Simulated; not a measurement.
**Hf2Si: a faulty run and its cure**

Intended: Hf2Si, PBE, plane waves and PAW. The input:

```yaml
crystal:
  lattice:
    - [-3.275352224, 3.275352224, 2.582823393]
    - [3.275352224, -3.275352224, 2.582823393]
    - [3.275352224, 3.275352224, -2.582823393]
  atoms:
    - { symbol: Hf, position: [1.0251, 2.2503, 2.5828] }
    - { symbol: Hf, position: [2.2503, -1.0251, 2.5828] }
    - { symbol: Hf, position: [2.2503, 1.0251, 0.0] }
    - { symbol: Hf, position: [1.0251, 4.3004, 0.0] }
    - { symbol: Si, position: [0.0, 0.0, 3.8742] }
    - { symbol: Si, position: [0.0, 0.0, 1.2914] }
basis:
  ecutwfc: 420
kpoints:
  mp_grid: { grid: [6, 6, 6] }
hamiltonian:
  xc: pbe
scf:
  occupations: { method: gaussian, width: 0.1 }
  max_iter: 88
output:
  forces: true
  stress: true
  eigenvalues: true
```

Command:

```bash
dft run input.yaml --threads 1 --pin off --max-ram 2560MiB --backend cpu --events-out ev --progress --plain --runs-dir out
```

Output, shortened (HF is the Harris–Foulkes energy, dr2 the density residual in eV):

```text
Pseudopotential: Hf, paw, valence charge 26, recommended cutoff 420 eV (normal)
Pseudopotential: Si, paw, valence charge 4, recommended cutoff 420 eV (normal)
Crystal: 6 atoms, lattice volume = 110.833 Å³
Basis set: ecut = 420 eV, 2153 PW (Γ), exchange–correlation on 72×72×72 points (8 copies of the dense FFT grid, shifted against one another)
Bands: 68, of which v1, the nominal top of the filled ones, is band 56 counted from 1 (55 counted from 0)
Symmetry: 1 space group operations
Space group: P1 (ITA 1), of the structure as read, at distance tolerance 4.8e-5 Å
k-points: 112 of 216 (time reversal used)
Initial density: superposition of atomic densities, corrected by the library's trained network
SCF iter   1: HF=-64746.314901 eV  Δρ=1.16e0  dr2=2.88e3
SCF iter   2: HF=-65460.266260 eV  Δρ=2.35e0  dr2=6.67e3  recentre
SCF iter   3: HF=-64420.616115 eV  Δρ=6.87e-1  dr2=9.11e2
SCF iter   4: HF=-64140.446476 eV  Δρ=3.44e-1  dr2=1.55e2
   ...
SCF iter  14: HF=-64070.675640 eV  Δρ=4.07e-5  dr2=1.56e-6
SCF iter  15: HF=-64070.675640 eV  Δρ=1.61e-5  dr2=3.15e-7
SCF iter  16: F=-64070.675640 eV  HF=-64070.675640 eV  Δρ=5.76e-6  dr2=3.05e-8
SCF 1 converged in 16 iterations: F = -64070.675640 eV  dr2 = 3.05e-8
SCF converged after 16 iterations
Free energy (F): -64070.675640 eV
E sigma→0 (E₀):  -64070.661594 eV
Entropy (-TS):   -0.028092 eV (-4.682 meV/atom)
Fermi energy:    17.396579 eV
--- Forces (eV/Å), atoms counted from 1 ---
  atom   1  Hf    30.32235490    -7.26763858     5.04648400
  atom   2  Hf   -13.37511653    19.53464599     2.72036475
  atom   3  Hf   -42.38588485   149.88749412    47.23603325
  atom   4  Hf    63.59363748   -20.57826094    18.48747693
  atom   5  Si   -10.55777993  -120.80186414   -72.12204631
  atom   6  Si   -27.59706944   -20.77476560    -1.36826573
--- Stress (GPa, compression-positive) ---
      251.769356     -93.492250     -12.049379
      -93.492252     339.300204      36.936329
      -12.049376      36.936328      60.666809
  P = ⅓ Tr σ = 217.2455 GPa (2172.455 kbar)
```

**Question.** The run finished without an error. What is wrong all the same?

**Answer.** The fault is Cartesian positions typed as fractional ones. The positions, taken modulo the cell, no longer form the crystal. The cure is fractional positions.

Mended input, as a difference (which also takes the mesh and iteration limit of the reference run):

```diff
 crystal:
   atoms:
-    - { symbol: Hf, position: [1.0251, 2.2503, 2.5828] }
-    - { symbol: Hf, position: [2.2503, -1.0251, 2.5828] }
-    - { symbol: Hf, position: [2.2503, 1.0251, 0.0] }
-    - { symbol: Hf, position: [1.0251, 4.3004, 0.0] }
-    - { symbol: Si, position: [0.0, 0.0, 3.8742] }
-    - { symbol: Si, position: [0.0, 0.0, 1.2914] }
+    - { symbol: Hf, position: [0.84351362, 0.65648638, 0.5] }
+    - { symbol: Hf, position: [0.34351362, 0.84351362, 0.18702724] }
+    - { symbol: Hf, position: [0.15648638, 0.34351362, 0.5] }
+    - { symbol: Hf, position: [0.65648638, 0.15648638, 0.81297276] }
+    - { symbol: Si, position: [0.75, 0.75, 0.0] }
+    - { symbol: Si, position: [0.25, 0.25, 0.0] }
 kpoints:
-  mp_grid: { grid: [6, 6, 6] }
+  mp_grid: { grid: [10, 10, 10] }
 scf:
-  max_iter: 88
```

The mended run converges, with a largest force of 0.056 eV/Å, no gap. The faulty run's energy lay 15.14 eV per atom higher.

Time of the mended run: 36 s on 1 thread of Intel(R) Xeon(R) Platinum 8488C (Sapphire Rapids), with other jobs on the host, peak memory 0.8 GiB.